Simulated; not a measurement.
Relaxed bulk GaN:

```cif
data_structure
_symmetry_space_group_name_H-M 'P6_3mc'
_symmetry_Int_Tables_number 186
_cell_length_a 3.2184
_cell_length_b 3.2184
_cell_length_c 5.2432
_cell_angle_alpha 90.000
_cell_angle_beta 90.000
_cell_angle_gamma 120.000
_cell_volume 47.03
loop_
_atom_site_label
_atom_site_type_symbol
_atom_site_symmetry_multiplicity
_atom_site_Wyckoff_symbol
_atom_site_fract_x
_atom_site_fract_y
_atom_site_fract_z
_atom_site_occupancy
Ga1 Ga 2 b 0.66667 0.33333 0.49913 1
N1 N 2 b 0.66667 0.33333 0.87587 1
```

Miller indices refer to the conventional cell of P6_3mc (No. 186), a = 3.218 Å, b = 3.218 Å, c = 5.243 Å, α = 90.00°, β = 90.00°, γ = 120.00°. The bulk's gap is 1.71 eV.

Consider the (100) slab of 8 planes, 9.3 Å thick with 15 Å of vacuum as cut; outer planes GaN (top) and GaN (bottom), all atoms relaxed.

Method: DFT PBE, scalar-relativistic, plane waves, PAW. Plane waves to 420 eV, a k mesh through Γ of 8×5×1 on the computed 16-atom cell and Gaussian smearing (0.05 eV); no spin polarisation. A dipole correction removes the field between periodic images along c.

(1) Give the surface energy (mean of both faces).

(2) Estimate the gap of the slab on the mesh.

(3) Estimate the bulk valence band top under the vacuum level.

(4) Estimate the bulk conduction band bottom under the vacuum level.

(5) The top two planes lie 0.929 Å apart in the bulk. How does relaxation change this?

An odd mesh misses points on the zone edge, so a gap read on it can be too wide. Gaps are read on the k points sampled, so a band crossing between them can be missed.

Results:

(1) 1.55 J/m².

(2) 1.47 eV.

(3) 5.86 eV.

(4) 4.15 eV.

(5) The spacing becomes 0.716 Å (-22.9 %), and the top plane rumples by 0.262 Å.

Wall times, where recorded: PBE cell relaxation (4 atoms), 14 s on 8 threads; PBE single point (2 runs, 4 to 16 atoms), 3.4 to 30 s each on 4 to 8 threads; PBE relaxation (16 atoms), 2.7 min on 4 threads. They ran on Arm Neoverse N1 or Arm Neoverse V1. Launch command of the longest: `dft run input.yaml --threads 4 --pin off --max-ram 8192MiB --backend cpu --events-out ev --progress --plain --runs-dir out`. This isn't a like-for-like benchmark. The hosts were shared, so the times are rough. The program was a development build.
